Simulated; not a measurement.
## Density of states of NaYbSe$_{2}$

```
CELL_PARAMETERS angstrom
2.02840 1.17110 6.92400
-2.02840 1.17110 6.92400
0.00000 -2.34219 6.92400
ATOMIC_POSITIONS crystal
Na 0.00000 0.00000 0.00000
Yb 0.50000 0.50000 0.50000
Se 0.24238 0.24238 0.24238
Se 0.75762 0.75762 0.75762
```

Conventional cell: a = 4.057 Å, b = 4.057 Å, c = 20.772 Å, α = 90.00°, β = 90.00°, γ = 120.00°. Na (atom 1) is surrounded by 6 Se at 3.01 Å. Around Yb (atom 2) lie 6 Se at 2.82 Å. Se (atom 3) is surrounded by 3 Yb at 2.82 Å and 3 Na at 3.01 Å.

The structure is an experimental refinement, used without relaxation.

Semilocal functionals without a Hubbard term describe localised f shells poorly; where the shell is localised, the real material differs.

Spin–orbit coupling is left out, though it moves levels of the heavy atoms by tenths of an eV or more.

Theory: DFT, PBE, all-electron LAPW, scalar-relativistic.

Sampling and basis: a Γ-centred 11×11×11 k mesh, Fermi–Dirac smearing of 0.03 eV, basis error target 1 meV/atom, no spin polarisation.

States per eV and cell, averaged over 0.6 eV, from -4.0 to 3.6 eV, with energies (bin centres) from the Fermi level; empty bins are left out. The partial columns, the largest 5 alone, are projections on Löwdin-orthogonalised atomic shells (those that the program's projection atoms carry: the occupied ones and, for some elements, an empty d or f shell; other empty shells have no column), summed over atoms of an element. Weights on diffuse s and p shells depend on that basis and aren't pure angular character.

```tsv
E (eV)	total	Yb 4f	Se 4p	Yb 5d	Yb 6s	Na 3s
-3.8	0.07	0.00	0.04	0.02	0.01	0.00
-3.2	2.47	0.01	1.63	0.45	0.24	0.06
-2.6	3.40	0.02	2.61	0.40	0.10	0.15
-2.0	2.58	0.07	1.99	0.38	0.03	0.06
-1.4	7.33	0.54	5.67	0.92	0.03	0.03
-0.8	4.15	1.54	2.42	0.13	0.01	0.01
-0.2	22.39	20.70	1.44	0.14	0.01	0.02
0.4	0.95	0.40	0.51	0.02	0.00	0.00
2.8	0.42	0.00	0.04	0.31	0.02	0.03
3.4	1.50	0.00	0.16	1.04	0.08	0.12
```

(1) Which of the resolved shells contributes most within 0.3 eV of the Fermi level?

(2) Where is the centre of the filled Yb 4f states between -14 eV and the top of the filled states?

## Answers

(1) Yb 4f, with 85 % of all states there; Se 4p follows with 14 %.

(2) -0.37 eV from the Fermi level.

The run behind this (4 atoms in its input) needed 2.2 min of wall time on one thread (processor not recorded). The program was a development build.
